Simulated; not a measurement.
**BaFeO3 (Pm-3m): equation of state**

An exercise on one series of results from a longer session: the logs are not shown, and one member is left open.

The COD entry's cell or inner coordinates are ideal or old and differ from later refinements, so a difference from it is no clean test against experiment.

Method: DFT PBE, scalar-relativistic, plane waves, PAW.

## The structure to begin with

The structure is cubic, space group Pm-3m (No. 221). Conventional cell: a = 3.954 Å, b = 3.954 Å, c = 3.954 Å, α = 90.00°, β = 90.00°, γ = 90.00°. Ba (site symmetry m-3m) is surrounded by 12 O at 2.80 Å. Fe (site symmetry m-3m) has 6 O at 1.98 Å as nearest neighbours. Around O (site symmetry 4/mmm) lie 2 Fe at 1.98 Å and 4 Ba at 2.80 Å.

As a file:

```
CELL_PARAMETERS angstrom
3.95358 0.00000 0.00000
0.00000 3.95358 0.00000
0.00000 0.00000 3.95358
ATOMIC_POSITIONS crystal
Ba 0.00000 0.00000 0.00000
Fe 0.50000 0.50000 0.50000
O 0.50000 0.50000 0.00000
O 0.00000 0.50000 0.50000
O 0.50000 0.00000 0.50000
```

This cell comes from an earlier session at PBE: 12.360 Å³/atom at -0.06 GPa, on a 8×8×8 mesh.

Volume factors to run: 0.980, 1.020, 0.960, 1.040.

Set-up of the first run:

input.yaml

```yaml
crystal:
  lattice:
    - [3.9270439365, 0.0, 0.0]
    - [0.0, 3.9270439365, 0.0]
    - [0.0, 0.0, 3.9270439365]
  atoms:
    - { symbol: Ba, position: [0.0, 0.0, 0.0] }
    - { symbol: Fe, position: [0.5, 0.5, 0.5], spin: 3.14 }
    - { symbol: O, position: [0.5, 0.5, 0.0] }
    - { symbol: O, position: [0.0, 0.5, 0.5] }
    - { symbol: O, position: [0.5, 0.0, 0.5] }
basis:
  ecutwfc: 420
  ecutrho_ratio: 4
kpoints:
  mp_grid: { grid: [8, 8, 8] }
hamiltonian:
  xc: pbe
scf:
  occupations: { method: gaussian, width: 0.05 }
output:
  forces: true
  stress: true
  eigenvalues: true
  populations: true
magnetization:
  spin_polarized: true
```

The run is started by

```
> dft run input.yaml --threads 2 --pin off --max-ram 5120MiB --backend cpu --events-out ev --progress --plain --runs-dir out
```

Among the steps run: At 0.980 of the relaxed volume; At 1.020 of the relaxed volume; Volume × 0.960; Scaling the volume by 1.040.

One table of the session follows, with a row left open; its other results are not shown here.

It belongs to the step «Energy and pressure against volume». 

```
volume (Å³/atom)  energy (meV/atom)  pressure (GPa)  moment of atom 2 (μB)
          11.865               8.91            6.30                   2.79
          12.112                  ?               ?                      ?
          12.360               0.00           -0.06                   2.86
          12.607               2.01           -2.56                   2.92
          12.854               7.72           -4.84                   2.97
```

Estimate the missing values for volume (Å³/atom) = 12.112.

Worked estimate for «energy (meV/atom)». A straight line through the neighbours (11.865, 8.91) and (12.360, 0.00) gives 8.91 + (0.00 − 8.91) × (12.112 − 11.865) / (12.360 − 11.865) = 4.46; a parabola fitted to 3 rows on both sides gives 2.31.

**Answer.** energy (meV/atom): 1.94; pressure (GPa): 2.83; moment of atom 2 (μB): 2.81. In «energy (meV/atom)» the line misses by +2.52 and the parabola by +0.37.

Limits of these values: Warnings in the runs' records: stability check not made.

Cost: 5 of the runs behind this (inputs of 5 atoms) took 5.7 to 28 s of wall time each (median 6.6 s), on 2 threads of Arm Neoverse V2. The hosts were shared with other jobs. The program was a development build.
